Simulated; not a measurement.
CaGe2Pd2:

```xyz
5
Lattice="-2.1546 2.1546 5.0561 2.1546 -2.1546 5.0561 2.1546 2.1546 -5.0561" Properties=species:S:1:pos:R:3 pbc="T T T"
Pd    2.1546    0.0000    2.5280
Pd    0.0000    2.1546    2.5280
Ge    0.0000    0.0000    6.3078
Ge    0.0000    0.0000    3.8043
Ca    0.0000    0.0000    0.0000
```

The cell is a database's computed one.

* Program: an electronic-structure code
* Task: single point
* Functional: PBE
* Potentials or basis: built-in PAW
* Cutoff: 420 eV (not typed: the program's choice for these potentials)
* k mesh: 9 × 9 × 9
* Occupations: fermi-dirac, width 0.05 eV
* Spin: no spin polarisation

On this cell: pressure 2.6 GPa; largest force 0.084 eV/Å; band gap on the k mesh none (metal or under the smearing width).

The same run follows on a disturbed copy (atoms moved at random, drawn with an rms of 0.05 Å):

```
CELL_PARAMETERS angstrom
-2.15458 2.15458 5.05605
2.15458 -2.15458 5.05605
2.15458 2.15458 -5.05605
ATOMIC_POSITIONS crystal
Pd 0.24470 0.75180 0.50265
Pd 0.76211 0.24289 0.49875
Ge 0.62693 0.61615 0.99841
Ge 0.37984 0.38210 0.01419
Ca 0.99848 0.99509 0.99490
```

Question: What changes?

Answer: The energy (extrapolated to zero smearing) moves by +3.5 meV/atom; pressure 2.8 GPa; largest force 0.307 eV/Å; band gap on the k mesh none (metal or under the smearing width).

Forces on the atoms (eV/Å):
```
Pd   0.031  0.225  0.041
Pd   0.135 -0.138 -0.238
Ge  -0.065 -0.209 -0.053
Ge  -0.157  0.052  0.248
Ca   0.055  0.070  0.003
```

Stress tensor (GPa, compression positive):
```
 2.34 -0.07  0.05
-0.07  3.39  0.53
 0.05  0.53  2.64
```

Cost: of two timed runs behind this (PBE single point; inputs of 5 atoms), the shorter took 3.4 s of wall time and the longer 31 s, on 2 threads of AMD EPYC 9B45 (Zen 5). Launch command: `dft run input.yaml --threads 2 --pin off --max-ram 5120MiB --backend cpu --events-out ev --progress --plain --runs-dir out`. The hosts were shared, and the program was a development build.
